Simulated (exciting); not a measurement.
Here is an exciting sodium calculation.

input.xml

```xml
<input>
  <title>MgCd</title>
  <structure speciespath="./" tshift="false">
    <crystal scale="1">
      <basevect>7.931663842511 0.000000000000 0.000000000000</basevect>
      <basevect>3.965831921255 6.869022381930 0.000000000000</basevect>
      <basevect>3.965831921255 2.289674127373 6.476176408565</basevect>
    </crystal>
    <species speciesfile="Cd.xml" rmt="2.3">
      <atom coord="0.000000000000 0.000000000000 0.000000000000"/>
    </species>
    <species speciesfile="Mg.xml" rmt="2">
      <atom coord="0.500000000000 0.500000000000 0.500000000000"/>
    </species>
  </structure>
  <groundstate do="fromscratch" ngridk="8 8 8" rgkmax="7.8" gmaxvr="14" lmaxapw="10" lmaxmat="10" lmaxvr="8" xctype="LDA_PW" stype="Gaussian" swidth="0.00367493" nempty="10" ValenceRelativity="iora*" epsengy="1e-05" epspot="1e-05" maxscl="60" tforce="true" outputlevel="normal"/>
</input>
```

Potentials or basis: all-electron LAPW+lo, shipped species files, valence relativity iora*.

The run is started by

```console
$ OMP_NUM_THREADS=1 exciting_smp
```

**Question.** What does it give for the density of states at the Fermi level?

**Answer.** 0.83 states/eV per cell.

**Question.** Estimate the band gap on the k mesh.

**Answer.** None (metal or under the smearing width).

Caveat: the log's total energy holds no entropy term; the free energy is that total less TS from the occupations.

Time and hardware: the LDA single point behind this (2 atoms in its input) took 83 s on one thread of Arm Neoverse V2. The host was shared with other jobs, which can slow a run.
